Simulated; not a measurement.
## Cu$_{2}$SnTe$_{3}$: input, output and frames of a trajectory

Level of theory: DFT PBE, scalar-relativistic, plane waves, PAW. Cutoff 420 eV, shifted (0.5, 0.5, 0.5 steps) 2×2×2 k-points, Fermi–Dirac smearing of 0.095 eV. The mesh is coarse. No spin polarisation.

30 atoms, starting at 1.03 times the perfect crystal's volume (space group Imm2); Langevin thermostat at 1100 K (friction 0.02 fs⁻¹), fixed cell; 44 steps of 3 fs. The run is short and not equilibrated.

The calculation finished and met its thresholds.

The run took 12 min on 4 threads of Intel(R) Xeon(R) 6975P-C (Granite Rapids) (shared host), peak memory 5.3 GiB.

Command:
```bash
dft run input.yaml --threads 4 --pin off --max-ram 9216MiB --backend cpu --events-out ev --progress --plain --runs-dir out
```

Input:
```yaml
crystal:
  lattice:
    - [6.6806205519, -6.6280057675, -3.0975092606]
    - [6.6806205519, 6.6280057675, -3.0975092606]
    - [8.9074940693, 0.0, 6.1950185211]
  atoms:
    - { symbol: Cu, position: [0.6561211548, 0.3177627017, 0.2637305571] }
    - { symbol: Cu, position: [0.845674056, 0.5340197917, 0.4737781238] }
    - { symbol: Cu, position: [0.0909908687, 0.7300853172, 0.6426242596] }
    - { symbol: Cu, position: [0.2626194412, 0.9555250036, 0.8271512855] }
    - { symbol: Cu, position: [0.4847541858, 0.1307867143, 0.0337606166] }
    - { symbol: Cu, position: [0.5326710944, 0.8776576121, 0.4328085507] }
    - { symbol: Cu, position: [0.7344482234, 0.0589907251, 0.6666047314] }
    - { symbol: Cu, position: [0.9299103517, 0.2575009814, 0.8672741757] }
    - { symbol: Cu, position: [0.1197187204, 0.4972446133, 0.0486238442] }
    - { symbol: Cu, position: [0.3201923089, 0.6943861059, 0.2467933813] }
    - { symbol: Sn, position: [0.9875953333, 1.0085690749, 0.2601014058] }
    - { symbol: Sn, position: [0.1996130879, 0.204361697, 0.4524031964] }
    - { symbol: Sn, position: [0.3855167582, 0.3972079573, 0.6602468722] }
    - { symbol: Sn, position: [0.5880048811, 0.5958297718, 0.8633391252] }
    - { symbol: Sn, position: [0.8012778903, 0.7793943536, 0.0658152307] }
    - { symbol: Te, position: [0.3036913634, 0.68178403, 0.0189012368] }
    - { symbol: Te, position: [0.5178926455, 0.8667832406, 0.2128295247] }
    - { symbol: Te, position: [0.7033796374, 0.0607429141, 0.433809062] }
    - { symbol: Te, position: [0.9195743273, 0.2854250231, 0.6004665526] }
    - { symbol: Te, position: [0.1109595968, 0.4723277539, 0.8119011593] }
    - { symbol: Te, position: [0.6645623038, 0.3103867749, 0.0202768134] }
    - { symbol: Te, position: [0.8772300339, 0.5008650663, 0.2133410097] }
    - { symbol: Te, position: [0.0480588557, 0.7341088523, 0.408071027] }
    - { symbol: Te, position: [0.2770262195, 0.9242012087, 0.600450773] }
    - { symbol: Te, position: [0.4634759604, 0.1123973515, 0.8136201518] }
    - { symbol: Te, position: [0.5952098547, 0.6130235474, 0.5831662311] }
    - { symbol: Te, position: [0.8234280922, 0.80783595, 0.7842616268] }
    - { symbol: Te, position: [0.0036477142, 0.0054024776, 0.9887325979] }
    - { symbol: Te, position: [0.2109013259, 0.2274770284, 0.1812783827] }
    - { symbol: Te, position: [0.4334808034, 0.4312303156, 0.3649410532] }
basis:
  ecutwfc: 420
kpoints:
  mp_grid: { grid: [2, 2, 2], shift: [0.5, 0.5, 0.5] }
hamiltonian:
  xc: pbe
scf:
  occupations: { method: fermi_dirac, width: 0.0948 }
  lower_state_search: "off"
  convergence: { dr2_threshold: 1.0e-07 }
output:
  forces: true
  stress: true
md:
  timestep: 3.0
  n_steps: 44
  ensemble: nvt_langevin
  temperature: 1100.0
  initial_velocities: maxwell_boltzmann
  seed: 1237
  friction: 0.02
```

Output (its end):
```
...
  E_ewald      = -50916.694742
  E_smearing   = -0.330145  (= −TS)
  E_closure    = -0.000000  (closes the sum)
  Σ components = -201072.467174   (vs F -201072.467174, Δ=0.00e0)
--- Forces (eV/Å), atoms counted from 1 ---
  atom   1  Cu    -0.22785589    -0.47311256    -0.32489012
  atom   2  Cu     1.03034764     0.04726460     1.52222182
  atom   3  Cu     0.95976402     1.17838066    -0.62720923
  atom   4  Cu    -1.10037668     0.25143909     0.81895824
  atom   5  Cu     0.08132961    -0.74385744    -0.28095075
  atom   6  Cu     0.06599695     0.61157034     0.02107030
  atom   7  Cu     0.01921058     0.70451933    -0.27849605
  atom   8  Cu    -0.11029155    -0.38234952    -1.04752369
  atom   9  Cu    -0.42052182    -1.02976096    -0.99781269
  atom  10  Cu     1.15017760     0.40474776     0.53132572
  atom  11  Sn    -0.70708639    -0.00035578    -0.09122301
  atom  12  Sn    -0.43756779    -0.37252547     0.49981677
  atom  13  Sn    -1.65577779     0.62354131     1.03242670
  atom  14  Sn    -0.02851248    -0.15337502    -0.41326455
  atom  15  Sn    -0.40845593    -0.34190490     0.37070712
  atom  16  Te    -0.82387304     0.19191373    -0.53460241
  atom  17  Te     0.04178635     0.49639944     0.26476033
  atom  18  Te    -0.20108572     0.27018693    -0.21874706
  atom  19  Te     0.34444671     0.28531601     0.15181240
  atom  20  Te     0.45641953    -1.90665791     1.10428071
  atom  21  Te    -0.31706043     0.40638887     1.05250338
  atom  22  Te    -1.89324919     0.84697527    -0.28785304
  atom  23  Te     0.20673274    -0.32085349    -1.52219718
  atom  24  Te    -0.87860131     0.09571953    -0.61657207
  atom  25  Te     2.20059253    -0.35604435    -1.37210968
  atom  26  Te     0.97941107    -0.08832946    -0.46200170
  atom  27  Te    -0.22238157    -0.59718745     0.25437767
  atom  28  Te     1.10480232    -0.21716480    -0.00459688
  atom  29  Te     0.31473976     0.48759179     0.66247279
  atom  30  Te     0.47693121     0.08151406     0.79332595
  max |Σ_I F_I| component: 1.04e-5 eV/Å
--- Stress (GPa, compression-positive) ---
        0.938487      -0.097011       0.060355
       -0.097011       0.128592       0.095498
        0.060355       0.095498       0.520430
  P = ⅓ Tr σ = 0.5292 GPa (5.292 kbar)
--- MD trajectory: 44 steps, t = 0.0 → 132.0 fs ---
  final state: T = 1090.8 K   F+E_penalty+E_count = -201072.46717434 eV   E_kin = 4.230013 eV
```

Frames along the run (Å, eV/Å; dE is the potential energy from the first frame):

```xyz
30
Lattice="6.681 -6.628 -3.098 6.681 6.628 -3.098 8.907 0.000 6.195" Properties=species:S:1:pos:R:3:forces:R:3 pbc="T T T" time_fs=0.00 dE_eV=0.0000 T_K=1063
Cu    8.855   -2.243   -1.383    0.111   -0.709   -0.413
Cu   13.437   -2.066   -1.339   -0.182   -0.161   -0.647
Cu   11.209    4.236    1.438   -0.203    0.321   -0.075
Cu   15.506    4.593    1.351    0.142   -0.295    0.377
Cu    4.413   -2.346   -1.697    0.119    0.109    0.310
Cu   13.277    2.287   -1.687    0.420   -0.041    0.224
Cu   11.238   -4.477    1.672    0.063    0.246   -0.217
Cu   15.658   -4.457    1.695   -0.187    0.436   -0.352
Cu    4.555    2.502   -1.610   -0.120   -0.874   -0.613
Cu    8.976    2.480   -1.614   -0.151   -0.092    0.208
Sn   15.652    0.139   -4.572    0.171    0.546   -0.088
Sn    6.729    0.031    1.551    0.460    0.183   -0.106
Sn   11.110    0.077    1.666   -0.403   -0.438    0.091
Sn   15.599    0.052    1.681    0.079    0.109    0.215
Sn   11.146   -0.145   -4.488   -0.313    0.287    0.347
Te    6.752    2.506   -2.935   -0.046   -0.022   -0.475
Te   11.146    2.312   -2.971   -0.232    0.259   -0.492
Te    8.969   -4.259    0.321   -0.051    0.073   -0.382
Te   13.399   -4.203   -0.013    0.133   -0.319    0.891
Te   11.129    2.395    3.223    0.067    0.126    0.314
Te    6.694   -2.347   -2.894    0.055   -0.158   -0.158
Te   11.107   -2.495   -2.947    0.097    0.821    0.987
Te    8.860    4.547    0.105    0.240   -1.092    0.413
Te   13.373    4.289   -0.001   -0.172   -0.072    0.210
Te   11.095   -2.327    3.257    0.075   -0.082   -0.244
Te   13.266    0.118   -0.130    0.475    0.211   -0.205
Te   17.884   -0.103   -0.194   -0.109   -0.013   -0.080
Te    8.868    0.012    6.097    0.209   -0.121   -0.477
Te    4.543    0.110   -0.235   -0.455   -0.247   -0.399
Te    9.028   -0.015   -0.418   -0.293    1.008    0.836
30
Lattice="6.681 -6.628 -3.098 6.681 6.628 -3.098 8.907 0.000 6.195" Properties=species:S:1:pos:R:3:forces:R:3 pbc="T T T" time_fs=21.00 dE_eV=0.7055 T_K=1312
Cu    8.969   -2.234   -1.347    0.000   -1.576   -0.709
Cu   13.512   -2.153   -1.304   -0.239    0.121   -0.459
Cu   11.268    4.209    1.440   -0.268    0.603   -0.331
Cu   15.460    4.604    1.343    0.636   -0.164    0.498
Cu    4.457   -2.408   -1.650    0.294    0.141    0.341
Cu   13.223    2.364   -1.727    1.430   -0.113    0.823
Cu   11.231   -4.420    1.709    0.076    0.097   -0.432
Cu   15.538   -4.452    1.772    0.003    0.638   -0.756
Cu    4.651    2.527   -1.684   -0.649   -0.468    0.051
Cu    8.929    2.374   -1.565   -0.073    0.124   -0.030
Sn   15.689    0.083   -4.591    0.090    1.097   -0.438
Sn    6.794   -0.040    1.534    0.070    0.886   -0.723
Sn   11.114   -0.087    1.671   -0.383    0.271    0.098
Sn   15.586    0.088    1.681   -0.313   -0.151    0.207
Sn   11.025   -0.194   -4.448    0.366    0.863   -0.027
Te    6.716    2.560   -3.043    0.508    0.011   -0.220
Te   11.214    2.271   -2.914   -1.650    0.196   -1.072
Te    8.960   -4.286    0.383    0.054    0.032   -0.765
Te   13.403   -4.298    0.013    0.075   -0.073    0.734
Te   11.116    2.440    3.154    0.113   -0.668    0.561
Te    6.726   -2.370   -2.916    0.087    0.077   -0.035
Te   11.203   -2.424   -2.897    0.009   -0.383    0.643
Te    8.861    4.580    0.107    0.398   -1.660    0.575
Te   13.428    4.364   -0.037   -0.597   -0.830    0.493
Te   11.164   -2.469    3.332   -0.263    0.430   -0.141
Te   13.262    0.135   -0.179    0.500   -0.048    0.041
Te   17.826    0.011   -0.136   -0.034   -0.510   -0.350
Te    8.830    0.058    6.087    0.121   -0.640    0.047
Te    4.599    0.022   -0.323   -0.423   -0.029   -0.007
Te    8.932   -0.059   -0.506    0.059    1.726    1.382
30
Lattice="6.681 -6.628 -3.098 6.681 6.628 -3.098 8.907 0.000 6.195" Properties=species:S:1:pos:R:3:forces:R:3 pbc="T T T" time_fs=45.00 dE_eV=1.6524 T_K=989
Cu    8.995   -2.314   -1.305    0.017   -0.668   -0.411
Cu   13.557   -2.335   -1.353   -0.280    0.452   -0.175
Cu   11.241    4.180    1.398   -0.085    0.409   -0.192
Cu   15.406    4.675    1.440    0.598   -0.150    0.089
Cu    4.468   -2.442   -1.572    0.342   -0.022    0.051
Cu   13.247    2.312   -1.683    0.926   -0.014    0.515
Cu   11.232   -4.334    1.736    0.041   -0.450   -0.693
Cu   15.413   -4.365    1.863    0.190    0.308   -0.790
Cu    4.802    2.539   -1.749   -1.773   -0.284    1.041
Cu    8.813    2.295   -1.529    0.055    0.494   -0.250
Sn   15.698   -0.042   -4.618    0.263    2.169   -1.110
Sn    6.834   -0.088    1.470   -0.604    1.383   -0.647
Sn   11.190   -0.201    1.660   -0.676    0.744    0.358
Sn   15.588    0.161    1.672   -0.772   -0.311    0.107
Sn   11.023   -0.214   -4.367    0.087    0.969   -0.788
Te    6.658    2.635   -3.140    1.539    0.007   -0.392
Te   11.198    2.208   -2.912   -1.301    0.491   -0.627
Te    8.945   -4.282    0.422    0.192   -0.226   -1.011
Te   13.435   -4.373    0.123   -0.175   -0.021    0.193
Te   11.086    2.464    3.201    0.301   -0.795    0.157
Te    6.789   -2.291   -2.962   -0.115    0.068    0.329
Te   11.251   -2.372   -2.812    0.006   -1.193    0.471
Te    8.917    4.596    0.119    0.199   -2.514    1.091
Te   13.468    4.381   -0.095   -0.702   -1.172    0.911
Te   11.163   -2.550    3.387   -0.187    0.931    0.174
Te   13.241    0.143   -0.243    0.811   -0.496    0.180
Te   17.731    0.066   -0.094    0.660   -0.548   -0.392
Te    8.803    0.081    6.098    0.075   -0.435    0.261
Te    4.618   -0.093   -0.507   -0.272    0.349    0.697
Te    8.826   -0.006   -0.502    0.640    0.525    0.853
30
Lattice="6.681 -6.628 -3.098 6.681 6.628 -3.098 8.907 0.000 6.195" Properties=species:S:1:pos:R:3:forces:R:3 pbc="T T T" time_fs=66.00 dE_eV=1.8881 T_K=781
Cu    9.061   -2.381   -1.291   -0.126   -0.030   -0.243
Cu   13.539   -2.381   -1.416   -0.211    0.314    0.142
Cu   11.198    4.183    1.398    0.229    0.295   -0.074
Cu   15.478    4.790    1.464    0.201   -0.422   -0.362
Cu    4.483   -2.427   -1.577    0.263   -0.289   -0.141
Cu   13.297    2.185   -1.674    0.056    0.405    0.072
Cu   11.241   -4.409    1.797    0.002    0.185   -0.804
Cu   15.289   -4.244    1.885    0.557   -0.287   -0.399
Cu    4.761    2.567   -1.738   -1.340   -0.240    0.712
Cu    8.684    2.250   -1.548    0.109    0.761   -0.347
Sn   15.752   -0.097   -4.630    0.073    1.963   -0.996
Sn    6.837   -0.054    1.358   -1.302    0.671    0.637
Sn   11.282   -0.216    1.655   -0.987    0.757    0.669
Sn   15.614    0.174    1.655   -0.859   -0.014    0.105
Sn   11.059   -0.192   -4.312   -0.070    0.330   -1.201
Te    6.632    2.696   -3.201    1.024   -0.240    0.089
Te   11.110    2.181   -2.970   -0.326    0.984    0.248
Te    8.928   -4.306    0.389    0.421   -0.284   -0.838
Te   13.471   -4.385    0.198   -0.710    0.058   -0.504
Te   11.084    2.484    3.240    0.388   -0.760   -0.001
Te    6.843   -2.223   -2.999   -0.111    0.037    0.689
Te   11.257   -2.367   -2.723    0.004   -1.116    0.080
Te    8.955    4.589    0.203   -0.028   -2.208    0.642
Te   13.485    4.365   -0.107   -0.515   -0.554    0.500
Te   11.123   -2.552    3.433    0.027    0.793   -0.200
Te   13.266    0.129   -0.255    0.921   -0.704    0.149
Te   17.717    0.080   -0.118    0.885   -1.034   -0.076
Te    8.814    0.091    6.108    0.093    0.239    0.433
Te    4.562   -0.124   -0.609   -0.035    0.657    0.925
Te    8.802    0.051   -0.449    1.365   -0.267    0.092
30
Lattice="6.681 -6.628 -3.098 6.681 6.628 -3.098 8.907 0.000 6.195" Properties=species:S:1:pos:R:3:forces:R:3 pbc="T T T" time_fs=87.00 dE_eV=2.4114 T_K=909
Cu    9.204   -2.425   -1.245   -0.273    0.503   -0.379
Cu   13.496   -2.325   -1.455   -0.062    0.137    0.370
Cu   11.052    4.198    1.427    0.926    0.316    0.045
Cu   15.578    4.857    1.473   -0.428   -0.499   -0.352
Cu    4.510   -2.372   -1.592    0.061   -0.274   -0.186
Cu   13.306    2.062   -1.648   -0.034    0.922   -0.317
Cu   11.250   -4.456    1.810   -0.066    0.509   -0.706
Cu   15.270   -4.203    1.901    0.296   -0.481   -0.843
Cu    4.681    2.670   -1.790   -1.127   -0.257    0.551
Cu    8.626    2.153   -1.545    0.046    1.412   -0.714
Sn   15.819   -0.136   -4.642   -0.342    1.625   -0.629
Sn    6.861    0.003    1.271   -1.986   -0.031    1.623
Sn   11.313   -0.250    1.686   -0.868    0.982    0.580
Sn   15.640    0.125    1.625   -0.962    0.506    0.201
Sn   11.082   -0.130   -4.319   -0.129   -0.731   -1.119
Te    6.639    2.723   -3.189    0.801   -0.509    0.064
Te   11.038    2.168   -3.011    0.092    1.604    0.721
Te    8.951   -4.277    0.348    0.182   -0.772   -0.312
Te   13.448   -4.365    0.172   -0.592    0.065   -0.448
Te   11.068    2.550    3.269    0.403   -1.017    0.127
Te    6.853   -2.218   -3.063    0.023    0.317    1.253
Te   11.294   -2.399   -2.703   -0.211   -0.496   -0.503
Te    8.942    4.533    0.270   -0.469   -1.489   -0.246
Te   13.472    4.324   -0.105   -0.382    0.062    0.130
Te   11.030   -2.521    3.459    0.733    0.281   -0.421
Te   13.302    0.078   -0.265    0.767   -0.896    0.386
Te   17.734    0.041   -0.127    0.944   -0.976   -0.126
Te    8.723    0.167    6.068    0.552   -0.010    0.679
Te    4.519   -0.040   -0.654    0.167    0.408    0.781
Te    8.860    0.110   -0.388    1.936   -1.212   -0.210
30
Lattice="6.681 -6.628 -3.098 6.681 6.628 -3.098 8.907 0.000 6.195" Properties=species:S:1:pos:R:3:forces:R:3 pbc="T T T" time_fs=111.00 dE_eV=2.9583 T_K=1148
Cu    9.314   -2.424   -1.256   -0.492    0.285   -0.089
Cu   13.415   -2.250   -1.646    0.509   -0.089    1.019
Cu   10.845    4.232    1.498    2.159    0.650    0.407
Cu   15.559    4.834    1.432   -1.248   -0.125    0.252
Cu    4.467   -2.218   -1.610   -0.003   -0.684   -0.297
Cu   13.243    1.953   -1.700    0.192    0.970   -0.220
Cu   11.202   -4.470    1.780   -0.065    0.438   -0.413
Cu   15.310   -4.145    1.859   -0.086   -0.880   -1.296
Cu    4.595    2.798   -1.731   -0.716   -0.640   -0.281
Cu    8.489    2.067   -1.538    0.346    1.475   -0.518
Sn   15.876   -0.115   -4.633   -0.651    0.905   -0.247
Sn    6.851    0.006    1.254   -1.624   -0.261    1.437
Sn   11.416   -0.246    1.688   -1.230    0.914    0.770
Sn   15.644    0.107    1.650   -0.547    0.657   -0.108
Sn   11.108   -0.064   -4.367   -0.050   -1.143   -0.626
Te    6.662    2.717   -3.115    0.029   -0.392   -0.166
Te   11.034    2.226   -3.037   -0.016    1.484    0.634
Te    8.983   -4.343    0.314   -0.147   -0.463   -0.212
Te   13.351   -4.375    0.097   -0.065    0.243   -0.141
Te   11.025    2.597    3.227    0.535   -1.557    0.765
Te    6.875   -2.220   -3.080   -0.045    0.478    1.552
Te   11.314   -2.509   -2.732   -0.891    0.445   -0.772
Te    8.917    4.412    0.300   -1.411   -0.694   -1.774
Te   13.435    4.302   -0.047   -0.438    0.144   -0.293
Te   10.886   -2.472    3.486    1.905   -0.276   -1.052
Te   13.347   -0.015   -0.271    0.846   -0.550    0.057
Te   17.806   -0.014   -0.128    0.427   -0.525   -0.067
Te    8.684    0.193    6.009    0.773    0.004    0.596
Te    4.482    0.047   -0.682    0.277    0.559    0.822
Te    8.919    0.064   -0.401    1.727   -1.372    0.261
30
Lattice="6.681 -6.628 -3.098 6.681 6.628 -3.098 8.907 0.000 6.195" Properties=species:S:1:pos:R:3:forces:R:3 pbc="T T T" time_fs=132.00 dE_eV=2.6181 T_K=1091
Cu    9.294   -2.354   -1.201   -0.228   -0.473   -0.325
Cu   13.362   -2.230   -1.778    1.030    0.047    1.522
Cu   10.835    4.291    1.622    0.960    1.178   -0.627
Cu   15.482    4.797    1.336   -1.100    0.251    0.819
Cu    4.414   -2.134   -1.647    0.081   -0.744   -0.281
Cu   13.250    1.938   -1.761    0.066    0.612    0.021
Cu   11.157   -4.546    1.702    0.019    0.705   -0.278
Cu   15.410   -4.182    1.755   -0.110   -0.382   -1.048
Cu    4.467    2.822   -1.704   -0.421   -1.030   -0.998
Cu    8.380    2.121   -1.508    1.150    0.405    0.531
Sn   15.835   -0.052   -4.638   -0.707    0.000   -0.091
Sn    6.772   -0.007    1.322   -0.438   -0.373    0.500
Sn   11.522   -0.201    1.707   -1.656    0.624    1.032
Sn   15.628    0.194    1.704   -0.029   -0.153   -0.413
Sn   11.182   -0.102   -4.439   -0.408   -0.342    0.371
Te    6.663    2.675   -3.053   -0.824    0.192   -0.535
Te   11.051    2.310   -3.080    0.042    0.496    0.265
Te    8.978   -4.451    0.293   -0.201    0.270   -0.219
Te   13.245   -4.372    0.034    0.344    0.285    0.152
Te   11.007    2.613    3.237    0.456   -1.907    1.104
Te    6.876   -2.231   -3.068   -0.317    0.406    1.053
Te   11.322   -2.584   -2.772   -1.893    0.847   -0.288
Te    8.848    4.274    0.263    0.207   -0.321   -1.522
Te   13.423    4.264    0.027   -0.879    0.096   -0.617
Te   10.847   -2.466    3.506    2.201   -0.356   -1.372
Te   13.371   -0.086   -0.269    0.979   -0.088   -0.462
Te   17.896   -0.020   -0.148   -0.222   -0.597    0.254
Te    8.682    0.202    6.004    1.105   -0.217   -0.005
Te    4.437    0.096   -0.639    0.315    0.488    0.662
Te    9.031   -0.024   -0.414    0.477    0.082    0.793
```